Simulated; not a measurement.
# How the functional moves the response of Be₂C (Fm-3m) (r²SCAN, LDA and PBEsol)

```xyz
3
Lattice="0.0000 2.1605 2.1605 2.1605 0.0000 2.1605 2.1605 2.1605 0.0000" Properties=species:S:1:pos:R:3 pbc="T T T"
Be    1.0802    1.0802    1.0802
Be    3.2407    3.2407    3.2407
C     0.0000    0.0000    0.0000
```

This cell (6.72 Å³ an atom) was relaxed by PAW under r²SCAN, and each functional gets its own cell relaxed so. Quantity: elastic moduli (Hill averages, relaxed ions; θ_D from sound speeds over directions).

Runs: (1) r²SCAN, all-electron LAPW, scalar-relativistic; k mesh 8×8×8, strains of ±0.003, fixed occupations, basis error target 1 meV/atom. (2) LDA, all-electron LAPW, scalar-relativistic; k mesh 10×10×10, strains of ±0.005, fixed occupations, basis error target 0.5 meV/atom. (3) PBEsol, all-electron LAPW, scalar-relativistic; k mesh 10×10×10, strains of ±0.008, fixed occupations, basis error target 1 meV/atom.

Under r²SCAN: B = 207 GPa, G = 243 GPa, C11 = 606 GPa, C44 = 211 GPa, ν = 0.078, θ_D = 1700 K.

Which way does LDA move the volume, and by how much?

a = 4.268 Å, 6.48 Å³ an atom: 3.6 % smaller.

What does LDA give for these quantities?

| quantity | r²SCAN | LDA | change |
| --- | --- | --- | --- |
| B | 207 GPa | 217 GPa | +5 % |
| G | 243 GPa | 250 GPa | +3 % |
| C11 | 606 GPa | 608 GPa | under 1 % |
| C44 | 211 GPa | 225 GPa | +7 % |
| ν | 0.078 | 0.083 | +6 % |
| θ_D | 1700 K | 1719 K | +1 % |

Which way does PBEsol move the volume, and by how much?

a = 4.311 Å, 6.68 Å³ an atom: 0.7 % smaller.

What does PBEsol give for these quantities?

```tsv
quantity	r²SCAN	PBEsol	change
B	207 GPa	205 GPa	under 1 %
G	243 GPa	237 GPa	-2 %
C11	606 GPa	580 GPa	-4 %
C44	211 GPa	211 GPa	under 1 %
ν	0.078	0.083	+6 %
θ_D	1700 K	1680 K	-1 %
```

Wall times with 3 atoms in the input: PBEsol elastic-constant run, 30 s on 2 threads of Arm Neoverse V2; r2SCAN elastic-constant run, 32 s on 2 threads of Arm Neoverse V1; LDA elastic-constant run, 44 s on 2 threads of Arm Neoverse V1. Launch command: `dft run input.yaml --threads 2 --pin off --max-ram 5120MiB --backend cpu --events-out ev --progress --plain --runs-dir out`. This isn't a like-for-like benchmark. The hosts were shared, and the program was a development build.
